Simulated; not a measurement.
NiPt: the effect of functional

NiPt:

```
CELL_PARAMETERS angstrom
2.74560 0.00000 0.00000
0.00000 2.74560 0.00000
0.00000 0.00000 3.62541
ATOMIC_POSITIONS crystal
Pt 0.00000 0.00000 0.00000
Ni 0.50000 0.50000 0.50000
```

The cell comes from a database or a generator and needn't be the stable form of this composition.

The cell isn't the ideal one: volume scaled by 1.04.

Alike in all runs:

| Quantity | Value |
| --- | --- |
| Program | unnamed code |
| Task | single point |
| Potentials or basis | built-in PAW |
| k mesh | 10 × 10 × 8 |
| Occupations | fermi-dirac, width 0.05 eV |
| Spin | collinear spin, ferromagnetic start |
| Starting moments | [0.0, 1.0] μB |

```tsv
functional	cutoff	pressure (GPa)	moment (μB)
LDA	420 eV (not typed: the program's choice for these potentials)	?	?
PBEsol	420 eV (not typed: the program's choice for these potentials)	-13.4	1.13
r2SCAN	500 eV (not typed: the program's choice for these potentials)	-8.4	1.41
```

**Question.** What does the run with functional LDA give?

**Answer.** Pressure -19.3 GPa; moment 1.07 μB.

Caveats: the PAW data sets come from PBE, with cores solved anew for the run's functional, which leaves a small shift of forces and pressure; the magnetic or orbital state may not be the lowest (some runs).

Wall-clock times with 2 atoms in the input: LDA single point, 14 s; PBEsol single point, 15 s; r2SCAN single point, 44 s. They ran on one thread of Intel Xeon at 2.3 GHz. The times give a sense of scale, and aren't a controlled comparison. The hosts were shared, so the times are rough. The program was a development build.
